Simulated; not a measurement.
TiAu4: single point with PBE

TiAu4:

```
Au Ti
1.0
    -3.27483    3.27483    1.98183
     3.27483   -3.27483    1.98183
     3.27483    3.27483   -1.98183
Au Ti
4 1
Direct
  0.40503 0.20855 0.60835
  0.61595 0.79494 0.39249
  0.78552 0.38559 0.17620
  0.21533 0.60929 0.81361
  0.01232 0.00766 0.00082
```

The cell comes from a database or a generator and needn't be the stable form of this composition.

The cell isn't the ideal one: atoms moved at random, drawn with an rms of 0.05 Å.

| Item | Value |
| --- | --- |
| Program | unnamed code |
| Task | single point |
| Functional | PBE |
| Potentials or basis | built-in PAW |
| Cutoff | 420 eV (not typed: the program's choice for these potentials) |
| k mesh | 8 × 8 × 8 |
| Occupations | fermi-dirac, width 0.05 eV |
| Spin | no spin polarisation |

- Pressure: 3.9 GPa
- Largest force: 0.732 eV/Å
- Band gap on the k mesh: none (metal or under the smearing width)

Forces in eV/Å, atoms in the order of the input:
```
Au  -0.238 -0.441  0.128
Au   0.246  0.097 -0.132
Au   0.391  0.550  0.285
Au  -0.392 -0.146 -0.101
Ti  -0.007 -0.061 -0.179
```

Stress tensor (GPa, compression positive):
```
3.71 0.52 0.21
0.52 4.18 0.20
0.21 0.20 3.81
```

Levels at points of the mesh, in eV from the Fermi level:
```tsv
k point	band 40	band 41	band 42	band 43	band 44	band 45	band 46	band 47	band 48	band 49
(0.00, 0.00, 0.00)	-2.89	-2.69	-2.63	-0.43	0.18	0.51	0.54	1.06	1.20	2.80
(0.00, 0.00, -0.50)	-3.13	-3.06	-2.83	-0.34	0.11	0.20	0.48	0.75	0.95	2.71
(0.00, -0.50, 0.00)	-3.10	-3.06	-2.26	-1.76	-1.29	0.12	0.28	0.53	1.00	1.10
(0.00, -0.50, -0.50)	-3.11	-2.97	-2.27	-1.86	-1.30	0.09	0.31	0.56	1.02	1.14
(-0.50, 0.00, 0.00)	-3.10	-2.95	-2.26	-1.82	-1.31	0.08	0.29	0.55	1.03	1.09
(-0.50, 0.00, -0.50)	-3.09	-3.06	-2.29	-1.70	-1.28	0.14	0.31	0.55	1.02	1.11
(-0.50, -0.50, 0.00)	-3.15	-3.08	-2.86	-0.37	0.13	0.24	0.51	0.77	0.97	2.82
(-0.50, -0.50, -0.50)	-2.90	-2.79	-2.65	-2.39	-2.37	0.71	0.84	0.87	0.96	1.06
```

It took 42 s on 2 threads of Arm Neoverse V1 (shared host), peak memory 0.95 GiB.

The run has no spin-orbit coupling, so splittings on Au are missing.
